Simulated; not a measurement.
# ZrCu: all-electron results

```
Zr Cu
1.0
     3.25266    0.00000    0.00000
     0.00000    3.25266    0.00000
     0.00000    0.00000    3.25266
Zr Cu
1 1
Direct
  0.50000 0.50000 0.50000
  0.00000 0.00000 0.00000
```

Atom numbers follow the list: Zr1, Cu2.

Structure from Materials Project entry mp-2210 (possibly hypothetical), not relaxed further.

Spin polarisation is left out, and whether a magnetic state lies lower isn't shown here.

Levels of theory: DFT, LDA, all-electron LAPW, scalar-relativistic; DFT, LDA, PAW with the program's default frozen-core files, scalar-relativistic.

For LAPW: a Γ-centred 13×13×13 k mesh, Fermi–Dirac smearing of 0.08 eV, basis error target 0.5 meV/atom, no spin polarisation. PAW takes a cutoff of 420 eV at this cell (files made with PBE, cores remade for this functional). The runs share mesh, smearing and spin set-up. Values come from LAPW unless marked.

| Item | Value |
| --- | --- |
| Pressure at this cell | -6.93 GPa |
| Band gap | none: with an odd electron count and no spin polarisation the bands can't all be full, a metal in this set-up (spin order or a larger cell could open a gap) |
| Density of states at the Fermi level (0.2 eV bin) | 3.17 states/eV per cell |
| Löwdin charges (with 0.23 e of the cell spilling out of the atomic basis, so their sizes and signs hang on that basis) | Zr1 -0.17, Cu2 0.39 e |
| Bader charges (from the PAW run) | Zr1 +1.06, Cu2 -1.06 e |
| Volume per atom | 17.21 Å³ |

Of two timed runs behind this (inputs of 2 atoms), the shorter took 13 s of wall time and the longer 39 s, on one thread (processor not recorded). The program was a development build.
